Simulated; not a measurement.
Does relaxation matter for the field gradients of LiAl2H6BrO6?

Start: a computed structure from the Materials Project (it need not be an observed phase), taken as it stands.

Space group P6_3/mcm (No. 193); a = 5.2035, c = 14.5320 Å, γ = 120.00°.

| site | Wyckoff | site symmetry | x | y | z |
| --- | --- | --- | --- | --- | --- |
| Li | 2b | -3.m | 0.0000 | 0.0000 | 0.5000 |
| Al | 4d | 3.2 | 0.3333 | 0.6667 | 0.5000 |
| H | 12k | ..m | 0.0000 | 0.6855 | 0.8682 |
| Br | 2a | -62m | 0.0000 | 0.0000 | 0.2500 |
| O | 12k | ..m | 0.0000 | 0.6309 | 0.9330 |

One atom of each set is listed.

Method: Kohn–Sham DFT, PBE, plane waves and PAW, scalar-relativistic, 420 eV cutoff, Γ-centred 5×5×2 k-points, Fermi–Dirac smearing 0.02 eV.

The largest force at the start is 0.25 eV/Å. Relaxing the ions at fixed cell moves them by 0.013 Å at most (atom 11, H) and 0.008 Å rms.

```
site  moved (Å)                                  first shell before                                   first shell after  V_zz before (10²¹ V/m²)  η before
  Li      0.000                                       6 O at 2.15 Å                                       6 O at 2.15 Å                     0.10      0.00
  Al      0.000                                       6 O at 1.92 Å                                       6 O at 1.91 Å                     0.28      0.00
   H      0.013                                       1 O at 0.98 Å                                       1 O at 0.98 Å                     3.68      0.05
  Br      0.000                                       6 H at 2.37 Å                                       6 H at 2.39 Å                     0.83      0.00
   O      0.003  1 H at 0.98 Å, 2 Al at 1.92 Å; also 1 Li at 2.15 Å  1 H at 0.98 Å, 2 Al at 1.91 Å; also 1 Li at 2.15 Å                    11.58      0.55
```

**Question.** What are V_zz and η after the relaxation?

**Answer.** 

| site | V_zz after | η after | change of V_zz |
| --- | --- | --- | --- |
| Li | 0.10 | 0.00 | 0.00 |
| Al | 0.30 | 0.00 | +0.02 |
| H | 3.84 | 0.05 | +0.16 |
| Br | 0.52 | 0.00 | -0.31 |
| O | 11.47 | 0.56 | -0.11 |

The largest change of V_zz is on Br, from 0.83 to 0.52. In per cent, |V_zz| changes by +5 on H, -38 on Br, -1 on O (all sites that start above 0.5).

With these PAW files V_zz is typically within 2 to 3 % of all-electron values, but misses above 10 % occur on Li.

Time and hardware: of two timed runs behind this (inputs of 32 atoms), the shorter took 17 s of wall time and the longer 40 s, on one thread of Intel Xeon 6975P-C (Granite Rapids). Launch command: `dft run input.yaml --threads 1 --pin off --max-ram 2560MiB --backend cpu --events-out ev --progress --plain --runs-dir out`. The hosts were shared, so the times are rough. The program was a development build.
